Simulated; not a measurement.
Input and command of a calculation (plane waves; scalar-relativistic PAW potentials unless the input names others):

```yaml
crystal:
  lattice:
    - [5.1828984617, 0.0, 0.0]
    - [0.0, 3.6757787084, 0.0]
    - [0.0, 0.0, 5.1827439862]
  atoms:
    - { symbol: Mg, position: [0.75, 0.5, 0.750370627] }
    - { symbol: Mg, position: [0.25, 0.5, 0.249629373] }
    - { symbol: Sc, position: [0.75, 0.0, 0.2503373361] }
    - { symbol: Sc, position: [0.25, 0.0, 0.7496626639] }
kpoints:
  mp_grid: { grid: [8, 12, 8] }
hamiltonian:
  xc: revpbe
scf:
  occupations: { method: cold, width: 0.3 }
  eigensolver: { kind: davidson }
output:
  forces: true
  eigenvalues: true
  stress: true
```

```bash
dft run input.yaml --threads 1 --pin off --max-ram 2560MiB --backend cpu --events-out ev --progress --plain --runs-dir out
```

Abridged log:
```
Basis set: ecut = 420 eV, 1941 PW (Γ), exchange–correlation on 72×50×72 points (8 copies of the dense FFT grid, shifted against one another)
Bands: 26, of which v1, the nominal top of the filled ones, is band 21 counted from 1 (20 counted from 0)
Symmetry: 8 space group operations
k-points: 175 of 768
SCF iter   1: F=—  HF=-8129.655453 eV  |F-HF|=—  |Δ(HF+E_count)|=         —  Δρ=2.24e-3  dr2=4.75e-3  ethr=1.77e-3  ⟨swp⟩=6.5  Hψ=19305  notcnv=0
SCF iter   2: F=—  HF=-8129.661001 eV  |F-HF|=—  |Δ(HF+E_count)|=   5.55e-3  S|Δr|=    0.00e0  Δρ=1.36e-3  dr2=2.37e-3  ethr=1.13e-5  ⟨swp⟩=5.1  Hψ=11671  notcnv=0
SCF iter   3: F=—  HF=-8129.663900 eV  |F-HF|=—  |Δ(HF+E_count)|=   2.90e-3  S|Δr|=    0.00e0  Δρ=4.10e-4  dr2=1.09e-4  ethr=3.58e-7  ⟨swp⟩=3.5  Hψ=19517  notcnv=0
SCF iter   4: F=—  HF=-8129.663913 eV  |F-HF|=—  |Δ(HF+E_count)|=   1.38e-5  S|Δr|=    0.00e0  Δρ=1.27e-4  dr2=1.39e-5  ethr=2.59e-7  ⟨swp⟩=4.1  Hψ=10966  notcnv=0
SCF iter   5: F=—  HF=-8129.663711 eV  |F-HF|=—  |Δ(HF+E_count)|=   2.02e-4  S|Δr|=    0.00e0  Δρ=4.05e-5  dr2=1.67e-6  ethr=3.32e-8  ⟨swp⟩=3.4  Hψ=9238  notcnv=0
SCF iter   6: F=-8129.663711 eV  HF=-8129.663711 eV  |F-HF|=3.72e-8  |Δ(HF+E_count)|=   4.70e-7  S|Δr|=    0.00e0  Δρ=7.20e-6  dr2=6.80e-8  ethr=3.97e-9  ⟨swp⟩=4.7  Hψ=10314  notcnv=0
the search or the solves at the SCF's close seem to have found levels that the self-consistency loop had missed (the run counts 3). By its estimate they hold under 1e-12 electrons; where the run keeps them, the occupations were computed again with them
SCF 1 converged in 6 iterations: F = -8129.663711 eV  dr2 = 6.80e-8
  Residual-converged pass: ⟨swp⟩=4.2  Hψ=13041  notcnv=0  max |occ|·‖R‖ = 6.6e-6 eV (tolerance 6.7e-6 eV) dr2=6.18e-8  dr2_onsite=3.20e-9  max |Δocc| = 5.7e-8
SCF converged after 6 iterations
Stability not checked: this state was not tested for a lower state beside it, because cold or Methfessel-Paxton smearing, or corrected tetrahedra, fill the levels in a way that the test cannot read (fill_not_monotonic; see scf.lower_state_search)
Free energy (F): -8129.663711 eV
Harris-Foulkes:  -8129.663711 eV  (|F-HF|=3.72e-8)
Internal energy: -8129.648984 eV  (E = F + TS)
E sigma→0 (E₀):  -8129.658802 eV
Entropy (-TS):   -0.014728 eV (-3.682 meV/atom)
Fermi energy:    7.117793 eV
--- Forces (eV/Å), atoms counted from 1 ---
  atom   1  Mg     0.00000000     0.00000000    -0.00125388
  atom   2  Mg     0.00000000     0.00000000     0.00125388
  atom   3  Sc     0.00000000     0.00000000    -0.00059875
  atom   4  Sc     0.00000000     0.00000000     0.00059875
--- Stress (GPa, compression-positive) ---
       -1.331859       0.000000       0.000000
        0.000000      -1.368597       0.000000
        0.000000       0.000000      -1.328855
  P = ⅓ Tr σ = -1.3431 GPa (-13.431 kbar)
```

Apart from outputs, empty bands and the relaxation, which only the reference makes, the input differs from a reference run on usual settings in scf.eigensolver.kind: not typed → "davidson"; scf.occupations.method: "gaussian" → "cold"; scf.occupations.width: 0.1 → 0.3; hamiltonian.xc: "pbe" → "revpbe"; basis.ecutwfc: 420 → not typed. The reference, at the same geometry, ended its own course with pressure -2.58 GPa, largest force 0.001 eV/Å, no gap on the mesh. This run converged in 6 SCF iterations with a total energy on another zero, pressure -1.34 GPa, largest force 0.001 eV/Å, no gap on the mesh. Its smearing width is looser than usual. The Hamiltonian differs as well, so the change in the result can't be put down to that alone.

The run took 25 s on 1 thread of Intel(R) Xeon(R) 6975P-C (Granite Rapids) (shared host), peak memory 0.56 GiB.